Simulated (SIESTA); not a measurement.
# NbP2: single point with PBEsol

NbP2:

```
CELL_PARAMETERS angstrom
4.44400 -1.65186 0.00000
4.44400 1.65186 0.00000
-3.68224 0.00000 6.62289
ATOMIC_POSITIONS crystal
Nb 0.15985 0.15985 0.20117
Nb 0.84015 0.84015 0.79883
P 0.86732 0.86732 0.47361
P 0.13268 0.13268 0.52639
P 0.40271 0.40271 0.09848
P 0.59729 0.59729 0.90152
```

The cell comes from a database or a generator and needn't be the stable form of this composition.

```json
{"Program": "SIESTA 5.4.2", "Task": "single point", "Functional": "PBEsol", "Potentials or basis": "PseudoDojo 0.4 standard (PBEsol files)", "Basis": "DZP (energy shift 0.003 Ry; two zetas on semicore shells)", "Grid cutoff": "800 Ry", "Energy shift": "0.003 Ry", "k mesh": "9 × 9 × 4", "Occupations": "fermi-dirac, width 0.05 eV", "Spin": "no spin polarisation"}
```

```json
{
  "Pressure": "-3.8 GPa",
  "Largest force": "0.415 eV/Å",
  "Band gap on the k mesh": "none (metal or under the smearing width)",
  "Hirshfeld charges": "Nb +0.26; P -0.10, -0.16 e",
  "Voronoi charges": "Nb +0.35; P -0.13, -0.22 e"
}
```

Forces on the atoms (eV/Å):
```
Nb   0.042  0.000  0.038
Nb  -0.042  0.000 -0.038
P   -0.413  0.000 -0.040
P    0.413  0.000  0.040
P   -0.118  0.000  0.089
P    0.118  0.000 -0.089
```

Stress tensor (GPa, compression positive):
```
-2.52  0.00  0.39
 0.00 -5.00  0.00
 0.39  0.00 -3.90
```

Levels at points of the mesh, in eV from the Fermi level:
| k point | band 19 | band 20 | band 21 | band 22 | band 23 | band 24 | band 25 | band 26 | band 27 | band 28 |
| --- | --- | --- | --- | --- | --- | --- | --- | --- | --- | --- |
| (0.00, 0.00, 0.00) | -2.00 | -1.92 | -1.09 | -0.86 | -0.24 | 0.63 | 1.28 | 1.61 | 2.86 | 3.64 |
| (0.00, 0.00, 0.50) | -2.08 | -1.94 | -1.29 | -0.37 | -0.20 | -0.16 | 2.16 | 2.49 | 2.70 | 2.90 |

Run time: 5.3 min on 1 thread of Arm Neoverse V1, on a shared host, peak memory 0.91 GiB.

Caveat: Mulliken charges of long-ranged orbitals can have an unphysical sign; the basis of atomic orbitals isn't converged, which shifts pressures, moduli and gaps.
